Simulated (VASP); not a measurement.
Crystal: CaS (Oldhamite).

```
CELL_PARAMETERS angstrom
0.00000 2.84300 2.84300
2.84300 0.00000 2.84300
2.84300 2.84300 0.00000
ATOMIC_POSITIONS crystal
Ca 0.00000 0.00000 0.00000
S 0.50000 0.50000 0.50000
```

Base run:

| Property | Result |
| --- | --- |
| Program | VASP 6.6.1 |
| Functional | LDA |
| Potentials or basis | VASP PAW LDA potentials, release 64 (Ca_sv, S) |
| Cutoff | 520 eV |
| k mesh | 8 × 8 × 8 |
| Occupations | gaussian, width 0.02 eV |
| Spin | no spin polarisation |

Its results: band gap on the k mesh 2.13 eV, indirect (least direct gap 2.95 eV); pressure -3.6 GPa.

Q: The run is repeated on the same cell with these changes: functional from LDA to PBEsol; potentials or basis from VASP PAW LDA potentials, release 64 (Ca_sv, S) to VASP PAW PBE potentials, release 64 (Ca_sv, S). What comes out?

A: Band gap on the k mesh 2.22 eV, indirect (least direct gap 3.05 eV); pressure -1.5 GPa.

Caveats: the PAW data sets were made with another functional, which shifts forces and pressure a little (some runs).

Wall times with 2 atoms in the input: LDA band structure, 53 s; PBEsol band structure, 58 s. They ran on one MPI rank of Intel Xeon Platinum 8259CL (Skylake/Cascade Lake). Launch command: `mpirun -np 1 vasp_std > vasp.out`. This isn't a like-for-like benchmark. The hosts were shared with other jobs.
